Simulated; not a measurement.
# Bi12H2Se: further runs, part 2 of 2

### Step 5. Single point, PBE

File input.yaml:

```yaml
crystal:
  lattice:
    - [9.4916425099, 0.0, 0.0]
    - [0.3912303335, 6.5601728912, 0.0]
    - [0.0, 0.0, 23.7820993567]
  atoms:
    - { symbol: Bi, position: [0.01611, 0.26611, 0.3363874602] }
    - { symbol: Bi, position: [0.51611, 0.26611, 0.3363874602] }
    - { symbol: Bi, position: [0.98389, 0.73389, 0.3363874602] }
    - { symbol: Bi, position: [0.48389, 0.73389, 0.3363874602] }
    - { symbol: Bi, position: [0.76611, 0.76611, 0.4319635338] }
    - { symbol: Bi, position: [0.26611, 0.76611, 0.4319635338] }
    - { symbol: Bi, position: [0.73389, 0.23389, 0.4319635338] }
    - { symbol: Bi, position: [0.23389, 0.23389, 0.4319635338] }
    - { symbol: Bi, position: [0.51611, 0.26611, 0.5275396074] }
    - { symbol: Bi, position: [0.01611, 0.26611, 0.5275396074] }
    - { symbol: Bi, position: [0.48389, 0.73389, 0.5275396074] }
    - { symbol: Bi, position: [0.98389, 0.73389, 0.5275396074] }
    - { symbol: Se, position: [0.5957100992, 0.5071144196, 0.6585667279] }
    - { symbol: H, position: [0.5, 0.5, 0.6065906605] }
    - { symbol: H, position: [0.7239831206, 0.4309089504, 0.6233848044] }
hamiltonian:
  xc: pbe
  pseudopotentials: { kind: nc }
kpoints:
  mp_grid: { grid: [3, 4, 1] }
scf:
  occupations: { method: fermi_dirac, width: 0.05 }
output:
  forces: true
  eigenvalues: true
efield:
  axis: 3
  dipole_correction: true
  ramp_width: 0.04
```

Potentials or basis: NC.

Launch:

```console
$ dft run input.yaml --threads 4 --pin off --max-ram 11264MiB --backend cpu --events-out ev --progress --plain --runs-dir out
```

Standard output:

```text
Warning: RAYON_NUM_THREADS=4 ignored (pool sized by the plan → 4); use --threads N
[... 78 lines left out ...]
  k-point 1: bands = ["-48.3167", "-48.3061", "-48.0993", "-48.0009", "-47.9665", "-22.8801", "-22.8557", "-22.8484", "-22.8408", "-22.8323", "-22.7945", "-22.7897", "-22.7655", "-22.7579", "-22.7462", "-22.7403", "-22.7387", "-22.7289", "-22.7252", "-22.7168", "-22.7112", "-22.7058", "-22.7006", "-22.6981", "-22.6956", "-22.6929", "-22.6801", "-22.6719", "-22.6676", "-22.6627", "-22.6589", "-22.6554", "-22.6460", "-22.6427", "-22.6339", "-22.6310", "-22.6286", "-22.6253", "-22.6230", "-22.6201", "-22.6177", "-22.6133", "-22.6105", "-22.6022", "-22.5995", "-22.5957", "-22.5905", "-22.5868", "-22.5749", "-22.5712", "-22.5657", "-22.5627", "-22.5617", "-22.5552", "-22.5536", "-22.5500", "-22.5467", "-22.5435", "-22.5324", "-22.5097", "-22.4961", "-22.4865", "-22.4712", "-22.4608", "-22.4509", "-14.0178", "-12.3471", "-11.4916", "-11.2030", "-11.1401", "-11.1292", "-10.9340", "-9.8291", "-9.7831", "-9.7151", "-9.5792", "-9.5010", "-8.4349", "-6.1759", "-4.9908", "-3.5952", "-3.3943", "-3.3184", "-2.4294", "-2.3893", "-2.3134", "-2.2352", "-2.1172", "-2.0686", "-1.9694", "-1.8801", "-1.8032", "-1.3195", "-1.0718", "-1.0113", "-0.9367", "-0.6857", "-0.5371", "-0.1841", "0.1239", "0.2307", "0.4940", "0.5302", "1.3297", "1.7078", "2.0666", "2.1028", "2.3639", "2.4033", "2.7852", "2.8461", "2.9184", "3.0119", "3.0822", "3.1368", "3.5919", "3.6759", "3.9439", "4.0397"]
  k-point 2: bands = ["-48.3167", "-48.3061", "-48.0993", "-48.0009", "-47.9665", "-22.8655", "-22.8401", "-22.8339", "-22.8255", "-22.8074", "-22.7951", "-22.7810", "-22.7593", "-22.7527", "-22.7416", "-22.7356", "-22.7302", "-22.7209", "-22.7169", "-22.7114", "-22.7042", "-22.7018", "-22.6978", "-22.6951", "-22.6948", "-22.6889", "-22.6770", "-22.6683", "-22.6673", "-22.6631", "-22.6614", "-22.6552", "-22.6493", "-22.6447", "-22.6356", "-22.6306", "-22.6250", "-22.6220", "-22.6197", "-22.6179", "-22.6163", "-22.6139", "-22.6102", "-22.5991", "-22.5963", "-22.5958", "-22.5910", "-22.5832", "-22.5745", "-22.5721", "-22.5707", "-22.5678", "-22.5639", "-22.5623", "-22.5606", "-22.5603", "-22.5549", "-22.5508", "-22.5388", "-22.5301", "-22.5247", "-22.5047", "-22.4923", "-22.4792", "-22.4745", "-14.0153", "-11.8690", "-11.8068", "-11.4306", "-10.9131", "-10.7071", "-10.7013", "-10.4126", "-10.2232", "-9.9726", "-9.7375", "-9.1886", "-9.1029", "-6.1414", "-4.9472", "-3.0919", "-3.0879", "-2.8828", "-2.7762", "-2.1418", "-1.9498", "-1.9210", "-1.6585", "-1.5623", "-1.1620", "-0.9814", "-0.9432", "-0.8976", "-0.6491", "-0.5422", "-0.4413", "-0.2822", "-0.2516", "-0.2038", "-0.1563", "0.1235", "0.2741", "0.5282", "0.5492", "0.6649", "0.7800", "0.9664", "1.4618", "1.5082", "1.6080", "1.9695", "2.4371", "2.4775", "2.6713", "2.7744", "2.9431", "3.1586", "3.3989", "3.9140"]
  k-point 6: bands = ["-48.3167", "-48.3061", "-48.0993", "-48.0009", "-47.9665", "-22.8802", "-22.8555", "-22.8469", "-22.8368", "-22.8275", "-22.8049", "-22.7903", "-22.7645", "-22.7576", "-22.7466", "-22.7421", "-22.7372", "-22.7286", "-22.7214", "-22.7181", "-22.7133", "-22.7074", "-22.7039", "-22.7009", "-22.6974", "-22.6948", "-22.6816", "-22.6711", "-22.6666", "-22.6644", "-22.6591", "-22.6536", "-22.6490", "-22.6437", "-22.6345", "-22.6296", "-22.6280", "-22.6255", "-22.6227", "-22.6193", "-22.6172", "-22.6122", "-22.6105", "-22.6012", "-22.5960", "-22.5913", "-22.5878", "-22.5823", "-22.5761", "-22.5720", "-22.5638", "-22.5611", "-22.5593", "-22.5570", "-22.5516", "-22.5493", "-22.5422", "-22.5398", "-22.5300", "-22.5207", "-22.5049", "-22.4925", "-22.4666", "-22.4587", "-22.4525", "-14.0176", "-12.1794", "-11.9260", "-11.1765", "-11.1068", "-10.9921", "-10.6459", "-10.2982", "-9.7644", "-9.7233", "-9.6188", "-9.0082", "-8.6378", "-6.1743", "-4.9948", "-3.3096", "-3.2927", "-3.1882", "-2.8243", "-2.6523", "-2.5418", "-2.2602", "-2.1369", "-2.0749", "-1.9217", "-1.8482", "-1.5534", "-1.4758", "-1.3398", "-1.1553", "-0.7552", "-0.6614", "-0.5580", "-0.3366", "0.3826", "0.4198", "0.4689", "0.6486", "1.5759", "1.8472", "1.9505", "2.0182", "2.3109", "2.4026", "2.7418", "2.9281", "3.0287", "3.1291", "3.2691", "3.4828", "3.5359", "3.7826", "3.8488", "4.1379"]
```

Run time: 5.8 min. Hardware: 4 threads of Arm Neoverse V2, shared host; peak memory 8.7 GiB.

What came out:

| Item | Value |
| --- | --- |
| Free energy | -34042.9870 eV |
| Largest force | 0.946 eV/Å |
| Band gap on the k mesh | none (metal or under the smearing width) |
| Work function of the upper face | 4.43 eV |
| Work function of the lower face | 4.28 eV |
| Dipole across the slab | -0.052 e·Å |

Forces on the atoms (eV/Å):
```
Bi  -0.371  0.563  0.031
Bi  -0.353  0.587  0.036
Bi   0.316 -0.564  0.043
Bi   0.321 -0.588  0.060
Bi  -0.770 -0.407 -0.020
Bi  -0.765 -0.369 -0.035
Bi   0.807  0.399 -0.054
Bi   0.823  0.375 -0.018
Bi  -0.494  0.156 -0.540
Bi  -0.353  0.595 -0.020
Bi   0.261 -0.208 -0.486
Bi   0.339 -0.604 -0.039
Se   0.698 -0.305  0.004
H    0.289 -0.011  0.603
H   -0.749  0.381  0.434
```

Caveat: spin-orbit coupling is left out, which moves the levels of the heavy elements.

### Step 6. Overview

| potentials or basis | cutoff (eV) | gap on the mesh (eV) | largest force (eV/Å) | work function (eV) |
| --- | --- | --- | --- | --- |
| PseudoDojo standard (PBE files) | 1170 | none | 0.95 | 4.44 |
| PseudoDojo stringent (PBE files) | 1415 | none | 0.96 | 4.43 |
| built-in PAW earlier set | 800 | none | 0.95 | 4.42 |
| NC | 1170 | none | 0.95 | 4.43 |

Alike in all rows: task single point; level PBE; no spin polarisation; cell H2Se (tilted) over a bridge site of the (1 1 0) slab of Bi, cut from the database cell, not relaxed; k mesh 3 × 4 × 1; smearing fermi-dirac 0.05 eV.

Caveats: spin-orbit coupling is left out, which moves the levels of the heavy elements.

Absolute energies hang on the potentials; compare differences alone.
